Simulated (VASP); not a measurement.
Te4Mo3, 14 atoms in the cell. The typed cell holds 14 atoms: a = 7.090 Å, b = 7.090 Å, c = 7.090 Å, α = 92.45°, β = 92.45°, γ = 92.45°. 

```yaml
Program: VASP 6.6.1
Task: single point
Functional: PBE
Potentials_or_basis: VASP PAW PBE potentials, release 64 (Mo_sv, Te)
Cutoff: 520 eV
k_mesh: 2 × 2 × 2
Occupations: fermi-dirac, width 0.05 eV
Spin: no spin polarisation
Dipole_correction: no
Further_INCAR_settings: ALGO = Fast; EDIFF = 1e-06; NBANDS = 79
```

Potentials or basis: VASP PAW PBE potentials, release 64 (Mo_sv, Te).

Command:

```sh
$ cat potpaw_PBE.64/Mo_sv/POTCAR potpaw_PBE.64/Te/POTCAR > POTCAR
$ mpirun -np 1 vasp_std > vasp.out
```

Hardware: 1 thread of Intel(R) Xeon(R) Platinum 8488C (Sapphire Rapids) (shared host).

**Question.** Estimate the wall time of this run.

**Answer.** Run time: 5.4 min on 1 thread of Intel(R) Xeon(R) Platinum 8488C (Sapphire Rapids), with other jobs on the host, peak memory 0.48 GiB. Counts: scf iterations 18, k points 8.
